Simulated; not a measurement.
ScAg4: do energies and stresses tell the same story?

Theory: DFT PBEsol, scalar-relativistic, plane waves, PAW.

Plane waves to 420 eV, a k mesh through Γ of 10×10×10 on the computed 5-atom cell and Gaussian smearing (0.10 eV); no spin polarisation.

Relaxed cell: I4/m, a = 6.523 Å, b = 6.523 Å, c = 4.038 Å, α = 90.00°, β = 90.00°, γ = 90.00°, 5 atoms in the primitive cell. Whether it is the stable form of this composition wasn't checked.

Energies at zero smearing and pressures from the stress tensor, at volumes with shape and atoms relaxed:
| V (Å³/atom) | E − E(first) (meV/atom) | P (GPa) |
| --- | --- | --- |
| 16.149 | 0.00 | 8.22 |
| 16.665 | -18.97 | 3.73 |
| 17.180 | -24.76 | 0.00 |
| 17.696 | -19.61 | -3.09 |
| 18.211 | -5.41 | -5.64 |

Question: Check P = −dE/dV between neighbouring volumes, and get the bulk modulus from the pressures alone.

Answer: With 1 eV/Å³ = 160.2 GPa:
| middle V (Å³/atom) | −ΔE/ΔV (GPa) | mean P (GPa) |
| --- | --- | --- |
| 16.407 | 5.897 | 5.975 |
| 16.922 | 1.800 | 1.866 |
| 17.438 | -1.599 | -1.543 |
| 17.953 | -4.415 | -4.366 |

The two differ by 0.08 GPa at most. The mean of two end pressures misses the average over a step by about ΔV² P″/12, up to 0.07 GPa here; with that taken off 0.01 GPa remains. Around V = 17.180 Å³/atom, the two neighbours give B = −V ΔP/ΔV = 17.180 × 6.82 / 1.031 = 113.6 GPa, against B0 = 113.0 GPa from the Birch–Murnaghan fit of the energies.

Wall times with 5 atoms in the input, where recorded: PBEsol fixed-volume relaxation (4 runs), 71 to 85 s each; PBEsol single point, 2.9 min; PBEsol cell relaxation, 3.3 min. They ran on one thread of Arm Neoverse V1. The times give a sense of scale, and aren't a controlled comparison. The hosts were shared, so the times are rough. The program was a development build.
